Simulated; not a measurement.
# HfS3 (P2_1/m): notebook

Runs on HfS3. Level: PBEsol. Tasks: single point.

All numbers are computed with an electronic-structure code; they aren't measurements. Logs are shortened: lines on timing, memory, paths and dates and some standing lists are left out, and cuts for length are marked.

## Step 1: The structure

It takes space group P2_1/m (No. 11, monoclinic). Conventional cell: a = 5.134 Å, b = 3.599 Å, c = 9.169 Å, α = 90.00°, β = 97.56°, γ = 90.00°. Hf (site symmetry m) is surrounded by 8 S at 2.58 to 2.72 Å. S (site symmetry m) is surrounded by 1 S at 2.07 Å. S (site symmetry m) is surrounded by 4 Hf at 2.58 to 2.72 Å. Around S (site symmetry m) lie 1 S at 2.07 Å.

The cell is a database's computed one.

## Step 2: Single point, PBEsol, 19.73 Å³/atom (volume scaled by 0.94)

input.yaml

```yaml
crystal:
  lattice:
    - [5.0292063594, 0.0, 0.0]
    - [0.0, 3.5254172141, 0.0]
    - [-1.1812652011, 0.0, 8.9039028753]
  atoms:
    - { symbol: Hf, position: [0.71441515, 0.25, 0.34864046] }
    - { symbol: Hf, position: [0.28558485, 0.75, 0.65135954] }
    - { symbol: S, position: [0.47284278, 0.75, 0.17804855] }
    - { symbol: S, position: [0.52715722, 0.25, 0.82195145] }
    - { symbol: S, position: [0.76229764, 0.75, 0.55190101] }
    - { symbol: S, position: [0.23770236, 0.25, 0.44809899] }
    - { symbol: S, position: [0.12427096, 0.25, 0.82181522] }
    - { symbol: S, position: [0.87572904, 0.75, 0.17818478] }
kpoints:
  mp_grid: { grid: [5, 7, 3] }
scf:
  occupations: { method: fermi_dirac, width: 0.05 }
hamiltonian:
  xc: pbesol
  pseudopotentials: { kind: all_electron, lapw: { basis_error: 0.001 } }
output:
  forces: true
  stress: true
  eigenvalues: true
```

Potentials or basis: all-electron LAPW, scalar-relativistic.

Launch:

```
dft run input.yaml --threads 4 --pin off --max-ram 12288MiB --backend cpu --events-out ev --progress --plain --runs-dir out
```

What it wrote:

```text
Warning: RAYON_NUM_THREADS=4 ignored (pool sized by the plan → 4); use --threads N
LAPW: plane waves up to 8.876 Å⁻¹, error target 1.0e-3 eV per atom; small_component_spin mean_spin; S in spheres of 1.013 Å, 14 of its electrons in bands, Dirac shells []; Hf in spheres of 1.372 Å, 42 of its electrons in bands, Dirac shells [] (how accurate: hamiltonian.pseudopotentials.lapw.basis_error, Limitations)
Engine: dft, x86_64-unknown-linux-gnu
Pseudopotentials: kind: all_electron
Pseudopotential: Hf, LAPW, valence charge 42, lapw/all_electron/scalar/gaussian/Hf, Koelling and Harmon's equation, gaussian nucleus
Pseudopotential: S, LAPW, valence charge 14, lapw/all_electron/scalar/gaussian/S, Koelling and Harmon's equation, gaussian nucleus
Functional definition: PBEsol
  exchange = pbesol_x
  correlation = pbesol_c
Crystal: 8 atoms, lattice volume = 157.867 Å³
Basis set: ecut = 300.1489869728535 eV, 1855 PW (Γ), exchange–correlation at level 2
Bands: 101, of which v1, the nominal top of the filled ones, is band 84 counted from 1 (83 counted from 0)
Symmetry: 4 space group operations
Space group: P21/m (ITA 11), of the structure as read, at distance tolerance 5.4e-5 Å
k-points: 32 of 105
Non-local potential: Hf, projectors of the file, none
Non-local potential: S, projectors of the file, none
Initial density: superposition of atomic densities (chi_scale 0.1, normalization cell, long waves 84 % of neutral atoms (reshape's long-wave potential 1.84 eV rms, cloud 2.80 Å wide))
Initial wavefunctions: plane waves of lowest kinetic energy (no species holds an atomic orbital)
Functional: x = pbesol(κ = 0.804, μ = 0.12345679012345678), c = pbesol(β = 0.046)
iter 1 solved again at ethr=2.34e-3 eV; its pass at ethr=1.00e-1 eV (dr2=3.93e0 eV) is discarded
SCF iter   1: F=—  HF=-885338.177159 eV  |F-HF|=—  |Δ(HF+E_count)|=         —  Δρ=4.10e-2  dr2=3.94e0  ethr=2.34e-3  ⟨swp⟩=2.1  Hψ=21479  notcnv=0
preconditioner: auto → Resta (q_TF=auto, 2.757 Å⁻¹)  ε∞=4.8  [insulator: Δε(μ)=1.274 eV  Ē_g=12.900 eV  σ=0.050 eV  W_gap=1.00  n_scr=58 (ndim 8)  ℏωp=25.1 eV  f_vac=0.127  D(μ)=0.00/eV (n_scr^D=0)  ε∞_Penn≈4.8]
SCF iter   2: F=—  HF=-885337.092988 eV  |F-HF|=—  |Δ(HF+E_count)|=    1.08e0  Δρ=2.00e-2  dr2=9.66e-1  ethr=2.34e-3  ⟨swp⟩=2.7  Hψ=9472  notcnv=0
SCF iter   3: F=—  HF=-885336.940723 eV  |F-HF|=—  |Δ(HF+E_count)|=   1.52e-1  Δρ=9.77e-3  dr2=1.90e-1  ethr=5.75e-4  ⟨swp⟩=3.0  Hψ=9788  notcnv=0
SCF iter   4: F=—  HF=-885336.843789 eV  |F-HF|=—  |Δ(HF+E_count)|=   9.69e-2  Δρ=3.99e-3  dr2=2.97e-2  ethr=1.13e-4  ⟨swp⟩=2.0  Hψ=9632  notcnv=0
SCF iter   5: F=—  HF=-885336.839708 eV  |F-HF|=—  |Δ(HF+E_count)|=         —  Δρ=1.41e-3  dr2=3.65e-3  ethr=1.77e-5  ⟨swp⟩=2.0  Hψ=9090  notcnv=0
the basis was enlarged: its passes take 1.2 MiB over the memory plan, 4 of 4 planned eigensolver slots
SCF iter   6: F=—  HF=-885336.841162 eV  |F-HF|=—  |Δ(HF+E_count)|=   1.45e-3  Δρ=5.13e-4  dr2=4.64e-4  ethr=2.17e-6  ⟨swp⟩=2.2  Hψ=9100  notcnv=0
SCF iter   7: F=—  HF=-885336.841551 eV  |F-HF|=—  |Δ(HF+E_count)|=   3.89e-4  Δρ=1.59e-4  dr2=5.18e-5  ethr=2.76e-7  ⟨swp⟩=3.0  Hψ=9436  notcnv=0
SCF iter   8: F=—  HF=-885336.841619 eV  |F-HF|=—  |Δ(HF+E_count)|=   6.85e-5  Δρ=4.74e-5  dr2=5.23e-6  ethr=3.08e-8  ⟨swp⟩=3.0  Hψ=9662  notcnv=0
SCF iter   9: F=—  HF=-885336.841626 eV  |F-HF|=—  |Δ(HF+E_count)|=   6.81e-6  Δρ=1.52e-5  dr2=5.84e-7  ethr=3.11e-9  ⟨swp⟩=3.0  Hψ=9661  notcnv=0
SCF iter  10: F=—  HF=-885336.841627 eV  |F-HF|=—  |Δ(HF+E_count)|=   8.60e-7  Δρ=7.01e-6  dr2=1.22e-7  ethr=3.47e-10  ⟨swp⟩=3.0  Hψ=9612  notcnv=0
SCF iter  11: F=-885336.841627 eV  HF=-885336.841627 eV  |F-HF|=1.54e-8  |Δ(HF+E_count)|=   1.16e-7  Δρ=2.72e-6  dr2=2.06e-8  ethr=7.24e-11  ⟨swp⟩=3.0  Hψ=9582  notcnv=0
SCF 1 converged in 11 iterations: F = -885336.841627 eV  dr2 = 2.06e-8
SCF converged after 11 iterations
Free energy (F): -885336.841627 eV
Harris-Foulkes:  -885336.841627 eV  (|F-HF|=1.54e-8)
Internal energy: -885336.841616 eV  (E = F + TS)
E sigma→0 (E₀):  -885336.841621 eV
Entropy (-TS):   -0.000012 eV (-0.001 meV/atom)
Fermi energy:    10.829583 eV
--- Per-component energies (eV) ---
  E_band       = -15766.744554
  E_kinetic    = 977971.146243
  E_xc         = -20669.957269
  E_electrostatic = -1842638.030590  (all electrons and nuclei)
  E_smearing   = -0.000012  (= −TS)
  E_closure    = 0.000000  (closes the sum)
  E_atoms      = -885285.056622  (free atoms, spherical and without spin; not in F)
  Σ components = -885336.841627   (vs F -885336.841627, Δ=0.00e0)
  Basis errors (estimates in eV, not in F): energy 5.1e-4 per atom: plane waves 4.7e-4 (2.7e-4 summed), levels above the bands 4.1e-68, relativity 2.2e-8, radial functions 3.8e-5, core shells 1.0e-7; eigenvalues (radial functions only) 1.4e-6; not estimated: angular momenta, meshes, grids; target (lapw.basis_error) 1.0e-3; muffin-tin radii S 1.013 Å, Hf 1.372 Å
--- Forces (eV/Å), atoms counted from 1 ---
  atom   1  Hf     0.00196468     0.00000000     0.12617841
  atom   2  Hf    -0.00196468    -0.00000000    -0.12617841
  atom   3  S     -1.22417450    -0.00000000    -0.39224131
  atom   4  S      1.22417450     0.00000000     0.39224131
  atom   5  S     -0.00487902     0.00000000     0.51023983
  atom   6  S      0.00487902    -0.00000000    -0.51023983
  atom   7  S     -1.22877965     0.00000000     0.37899635
  atom   8  S      1.22877965    -0.00000000    -0.37899635
  max |Σ_I F_I| component: 0.00e0 eV/Å
--- Stress (GPa, compression-positive) ---
        6.015154      -0.000000       0.030385
       -0.000000       4.871193       0.000000
        0.030385       0.000000       4.626436
  P = ⅓ Tr σ = 5.1709 GPa (51.709 kbar)
--- Band table (eV; the first three rows and the last of 32) ---
  k-point 0: bands = ["-362.2654", "-362.2654", "-362.2558", "-362.2558", "-362.2156", "-362.2156", "-194.6803", "-194.6803", "-194.6641", "-194.6641", "-193.7880", "-193.7880", "-190.3656", "-190.3656", "-190.3438", "-190.3438", "-190.3208", "-190.3208", "-190.3135", "-190.3135", "-190.3105", "-190.3105", "-139.8736", "-139.8736", "-139.8559", "-139.8559", "-139.6728", "-139.6728", "-139.6584", "-139.6584", "-139.6565", "-139.6565", "-139.6416", "-139.6416", "-138.8414", "-138.8414", "-138.8358", "-138.8358", "-138.8256", "-138.8256", "-51.0751", "-51.0740", "-19.9315", "-19.8933", "-19.7871", "-19.7772", "-19.7127", "-19.6860", "-5.2959", "-4.9954", "-2.6291", "-1.4197", "-1.0732", "-1.0707", "-1.0623", "-1.0508", "-1.0469", "-1.0430", "-1.0300", "-1.0298", "-1.0254", "-1.0203", "-1.0168", "-0.9978", "-0.9960", "-0.8032", "0.2851", "0.3024", "4.1128", "4.4243", "5.1461", "5.4535", "5.5853", "6.5531", "6.7182", "7.7443", "8.1853", "9.1913", "9.6887", "9.8360", "9.8592", "10.0216", "10.2309", "10.3446", "11.3226", "12.0295", "14.2334", "14.2716", "14.5524", "14.8988", "15.0918", "15.1406", "15.2575", "15.3231", "15.8966", "16.1284", "16.4977", "16.5234", "16.7809", "17.6160", "18.1872"]
  k-point 1: bands = ["-362.2654", "-362.2654", "-362.2558", "-362.2558", "-362.2156", "-362.2156", "-194.6803", "-194.6803", "-194.6641", "-194.6641", "-193.7880", "-193.7880", "-190.3656", "-190.3656", "-190.3438", "-190.3438", "-190.3208", "-190.3208", "-190.3135", "-190.3135", "-190.3105", "-190.3105", "-139.8736", "-139.8736", "-139.8559", "-139.8559", "-139.6728", "-139.6728", "-139.6584", "-139.6583", "-139.6565", "-139.6565", "-139.6416", "-139.6416", "-138.8414", "-138.8414", "-138.8358", "-138.8358", "-138.8256", "-138.8256", "-51.0751", "-51.0740", "-19.9314", "-19.8934", "-19.7871", "-19.7772", "-19.7127", "-19.6860", "-5.2276", "-5.0776", "-2.6071", "-1.4197", "-1.0732", "-1.0707", "-1.0640", "-1.0474", "-1.0459", "-1.0428", "-1.0300", "-1.0297", "-1.0254", "-1.0203", "-1.0165", "-0.9978", "-0.9960", "-0.8042", "0.2809", "0.3065", "4.1883", "4.4148", "4.6337", "5.4569", "6.1578", "6.5809", "6.6781", "7.8849", "8.2214", "8.8622", "9.5913", "9.8656", "9.9329", "10.0137", "10.1898", "10.3218", "11.2413", "12.1163", "14.2175", "14.2847", "14.5838", "14.7562", "15.0094", "15.1426", "15.2412", "15.5014", "16.1637", "16.2314", "16.4048", "16.5809", "16.6202", "17.6115", "18.4124"]
  k-point 2: bands = ["-362.2654", "-362.2654", "-362.2558", "-362.2558", "-362.2156", "-362.2156", "-194.6803", "-194.6803", "-194.6641", "-194.6641", "-193.7880", "-193.7880", "-190.3656", "-190.3656", "-190.3438", "-190.3438", "-190.3208", "-190.3208", "-190.3135", "-190.3135", "-190.3105", "-190.3105", "-139.8736", "-139.8736", "-139.8559", "-139.8559", "-139.6728", "-139.6728", "-139.6584", "-139.6584", "-139.6565", "-139.6565", "-139.6416", "-139.6416", "-138.8414", "-138.8414", "-138.8358", "-138.8358", "-138.8256", "-138.8256", "-51.0740", "-51.0730", "-19.9213", "-19.8898", "-19.8259", "-19.8202", "-19.7073", "-19.6832", "-5.1792", "-4.9272", "-2.5634", "-1.4127", "-1.0715", "-1.0707", "-1.0620", "-1.0525", "-1.0516", "-1.0491", "-1.0308", "-1.0291", "-1.0213", "-1.0175", "-1.0165", "-1.0002", "-0.9994", "-0.7977", "0.3388", "0.3536", "4.2583", "4.3852", "5.3200", "5.5638", "5.6100", "6.3358", "6.6149", "7.5250", "7.6661", "9.1288", "9.3057", "9.3385", "9.5555", "9.6857", "9.8686", "10.0416", "12.1136", "12.6475", "14.2170", "14.3643", "14.6820", "14.7803", "14.8540", "14.8717", "15.2466", "15.7288", "16.5388", "16.6054", "16.7926", "16.8288", "17.3934", "18.3607", "18.4066"]
  k-point 31: bands = ["-362.2654", "-362.2654", "-362.2558", "-362.2558", "-362.2156", "-362.2156", "-194.6803", "-194.6803", "-194.6641", "-194.6641", "-193.7880", "-193.7880", "-190.3656", "-190.3656", "-190.3438", "-190.3438", "-190.3208", "-190.3208", "-190.3135", "-190.3135", "-190.3105", "-190.3105", "-139.8736", "-139.8736", "-139.8559", "-139.8559", "-139.6728", "-139.6728", "-139.6584", "-139.6584", "-139.6565", "-139.6565", "-139.6416", "-139.6416", "-138.8414", "-138.8414", "-138.8358", "-138.8358", "-138.8256", "-138.8256", "-51.0693", "-51.0692", "-19.9930", "-19.9919", "-19.8712", "-19.8681", "-19.6838", "-19.6820", "-4.5744", "-4.5423", "-1.6504", "-1.5347", "-1.1138", "-1.1110", "-1.0644", "-1.0642", "-1.0569", "-1.0554", "-1.0268", "-1.0267", "-1.0172", "-1.0154", "-1.0058", "-1.0056", "-0.9376", "-0.8951", "-0.2579", "-0.2375", "4.5123", "4.7004", "5.9444", "6.0374", "6.6572", "6.7863", "6.8314", "6.9247", "7.0872", "7.1709", "8.2467", "8.3521", "8.5807", "8.8136", "9.2278", "9.2817", "12.4347", "12.5416", "13.6953", "14.0416", "14.3049", "14.4794", "14.8145", "15.1724", "15.6594", "15.7702", "16.6294", "16.8691", "17.1056", "17.6271", "18.1806", "18.5866", "19.0495"]
```

It took 21 s on 4 threads of Intel Xeon 6975P-C (Granite Rapids), shared host; peak memory 1.2 GiB.

What came out:

```yaml
Free_energy: -885336.8416 eV
Pressure: 5.2 GPa
Largest_force: 1.286 eV/Å
Band_gap_on_the_k_mesh: 0.87 eV, indirect (least direct gap 0.92 eV)
```

Caveat: spin-orbit coupling is left out, which moves the levels of the heavy elements; an odd mesh through Γ misses points on the zone boundary, where band edges often lie; this functional lacks dispersion, which binds the layers, so the pressure and a relaxed spacing across them are unreliable; forces of over 1 eV/Å show positions far from the minimum, so gaps and moduli don't describe the material at rest.

## Step 3: Single point, PBEsol, 20.15 Å³/atom (volume scaled by 0.96)

input.yaml: that of step 2 with these lines changed.

```diff
@@ -2,5 +2,5 @@
   lattice:
-    - [5.0292063594, 0.0, 0.0]
-    - [0.0, 3.5254172141, 0.0]
-    - [-1.1812652011, 0.0, 8.9039028753]
+    - [5.0646244726, 0.0, 0.0]
+    - [0.0, 3.5502449139, 0.0]
+    - [-1.1895842442, 0.0, 8.9666084826]
   atoms:
```

Potentials or basis: all-electron LAPW, scalar-relativistic.

Launch:

```
dft run input.yaml --threads 4 --pin off --max-ram 12288MiB --backend cpu --events-out ev --progress --plain --runs-dir out
```

Run time: 21 s. Hardware: 4 threads of Intel Xeon 6975P-C (Granite Rapids), shared host; peak memory 1.2 GiB.

Results (log left out):

* Free energy: -885336.9237 eV
* Pressure: 2.7 GPa
* Largest force: 0.929 eV/Å
* Band gap on the k mesh: 0.92 eV, indirect (least direct gap 0.96 eV)

Caveat: spin-orbit coupling is left out, which moves the levels of the heavy elements; an odd mesh through Γ misses points on the zone boundary, where band edges often lie; this functional lacks dispersion, which binds the layers, so the pressure and a relaxed spacing across them are unreliable.

## Step 4: Single point, PBEsol, 20.57 Å³/atom (volume scaled by 0.98)

input.yaml: that of step 3 with these lines changed.

```diff
@@ -2,5 +2,5 @@
   lattice:
-    - [5.0646244726, 0.0, 0.0]
-    - [0.0, 3.5502449139, 0.0]
-    - [-1.1895842442, 0.0, 8.9666084826]
+    - [5.099554021, 0.0, 0.0]
+    - [0.0, 3.5747301353, 0.0]
+    - [-1.1977885327, 0.0, 9.028449116]
   atoms:
```

Launch:

```
dft run input.yaml --threads 4 --pin off --max-ram 12288MiB --backend cpu --events-out ev --progress --plain --runs-dir out
```

Run time: 22 s. Hardware: 4 threads of Intel Xeon 6975P-C (Granite Rapids), shared host; peak memory 1.2 GiB.

Results (log left out):

```yaml
Free_energy: -885336.9569 eV
Pressure: 0.5 GPa
Largest_force: 0.607 eV/Å
Band_gap_on_the_k_mesh: 0.96 eV, indirect (least direct gap 1.00 eV)
```

Caveat: spin-orbit coupling is left out, which moves the levels of the heavy elements; an odd mesh through Γ misses points on the zone boundary, where band edges often lie; this functional lacks dispersion, which binds the layers, so the pressure and a relaxed spacing across them are unreliable.

## Step 5: Single point, PBEsol, 20.99 Å³/atom

input.yaml: that of step 4 with these lines changed.

```diff
@@ -2,5 +2,5 @@
   lattice:
-    - [5.099554021, 0.0, 0.0]
-    - [0.0, 3.5747301353, 0.0]
-    - [-1.1977885327, 0.0, 9.028449116]
+    - [5.1340115123, 0.0, 0.0]
+    - [0.0, 3.59888445, 0.0]
+    - [-1.205881944, 0.0, 9.0894540011]
   atoms:
```

Launch:

```
dft run input.yaml --threads 4 --pin off --max-ram 12288MiB --backend cpu --events-out ev --progress --plain --runs-dir out
```

Wall time 22 s (4 threads of Intel Xeon 6975P-C (Granite Rapids), shared host); peak memory 1.2 GiB.

It converged, with:

```
Free energy            : -885336.9460 eV
Pressure               : -1.5 GPa
Largest force          : 0.339 eV/Å
Band gap on the k mesh : 1.00 eV, indirect (least direct gap 1.04 eV)
```

Caveat: spin-orbit coupling is left out, which moves the levels of the heavy elements; an odd mesh through Γ misses points on the zone boundary, where band edges often lie; this functional lacks dispersion, which binds the layers, so the pressure and a relaxed spacing across them are unreliable.

## Step 6: Single point, PBEsol, 21.41 Å³/atom (volume scaled by 1.02)

input.yaml: that of step 5 with these lines changed.

```diff
@@ -2,5 +2,5 @@
   lattice:
-    - [5.1340115123, 0.0, 0.0]
-    - [0.0, 3.59888445, 0.0]
-    - [-1.205881944, 0.0, 9.0894540011]
+    - [5.1680125794, 0.0, 0.0]
+    - [0.0, 3.6227188165, 0.0]
+    - [-1.2138681499, 0.0, 9.149650815]
   atoms:
```

Potentials or basis: all-electron LAPW, scalar-relativistic.

Launch:

```
dft run input.yaml --threads 4 --pin off --max-ram 12288MiB --backend cpu --events-out ev --progress --plain --runs-dir out
```

It took 21 s on 4 threads of Intel Xeon 6975P-C (Granite Rapids), shared host; peak memory 1.2 GiB.

Results (log left out):

```
Free energy            : -885336.8953 eV
Pressure               : -3.3 GPa
Largest force          : 0.245 eV/Å
Band gap on the k mesh : 1.04 eV, indirect (least direct gap 1.07 eV)
```

Caveat: spin-orbit coupling is left out, which moves the levels of the heavy elements; an odd mesh through Γ misses points on the zone boundary, where band edges often lie; this functional lacks dispersion, which binds the layers, so the pressure and a relaxed spacing across them are unreliable.

## Step 7: Single point, PBEsol, 21.83 Å³/atom (volume scaled by 1.04)

input.yaml: that of step 6 with these lines changed.

```diff
@@ -2,5 +2,5 @@
   lattice:
-    - [5.1680125794, 0.0, 0.0]
-    - [0.0, 3.6227188165, 0.0]
-    - [-1.2138681499, 0.0, 9.149650815]
+    - [5.201572043, 0.0, 0.0]
+    - [0.0, 3.6462436238, 0.0]
+    - [-1.2217506315, 0.0, 9.2090657968]
   atoms:
```

Launch:

```
dft run input.yaml --threads 4 --pin off --max-ram 12288MiB --backend cpu --events-out ev --progress --plain --runs-dir out
```

It took 21 s on 4 threads of Intel Xeon 6975P-C (Granite Rapids), shared host; peak memory 1.2 GiB.

The run converged. Its results:

| Property | Result |
| --- | --- |
| Free energy | -885336.8089 eV |
| Pressure | -4.9 GPa |
| Largest force | 0.406 eV/Å |
| Band gap on the k mesh | 1.07 eV, indirect (least direct gap 1.10 eV) |

Caveat: spin-orbit coupling is left out, which moves the levels of the heavy elements; an odd mesh through Γ misses points on the zone boundary, where band edges often lie; this functional lacks dispersion, which binds the layers, so the pressure and a relaxed spacing across them are unreliable.

## Step 8: Single point, PBEsol, 22.25 Å³/atom (volume scaled by 1.06)

input.yaml: that of step 7 with these lines changed.

```diff
@@ -2,5 +2,5 @@
   lattice:
-    - [5.201572043, 0.0, 0.0]
-    - [0.0, 3.6462436238, 0.0]
-    - [-1.2217506315, 0.0, 9.2090657968]
+    - [5.2347039684, 0.0, 0.0]
+    - [0.0, 3.6694687316, 0.0]
+    - [-1.2295326924, 0.0, 9.2677238483]
   atoms:
```

Launch:

```
dft run input.yaml --threads 4 --pin off --max-ram 12288MiB --backend cpu --events-out ev --progress --plain --runs-dir out
```

Run time: 20 s. Hardware: 4 threads of Intel Xeon 6975P-C (Granite Rapids), shared host; peak memory 1.2 GiB.

The run converged. Its results:

```
Free energy            : -885336.6903 eV
Pressure               : -6.4 GPa
Largest force          : 0.632 eV/Å
Band gap on the k mesh : 1.10 eV, indirect (least direct gap 1.13 eV)
```

Caveat: spin-orbit coupling is left out, which moves the levels of the heavy elements; an odd mesh through Γ misses points on the zone boundary, where band edges often lie; this functional lacks dispersion, which binds the layers, so the pressure and a relaxed spacing across them are unreliable.

## Step 9: The reference run

An earlier run on the cell as given: functional PBEsol; potentials or basis all-electron LAPW, scalar-relativistic; cutoff 284 eV (chosen from the basis error); basis error allowed 0.001 eV/atom; k mesh 5 × 7 × 3; occupations fermi-dirac, width 0.05 eV; no spin polarisation.

- Pressure: -1.5 GPa
- Largest force: 0.339 eV/Å
- Band gap on the k mesh: 1.00 eV, indirect (least direct gap 1.04 eV)
- Loewdin charges: Hf +0.63; S -0.05, -0.31 e
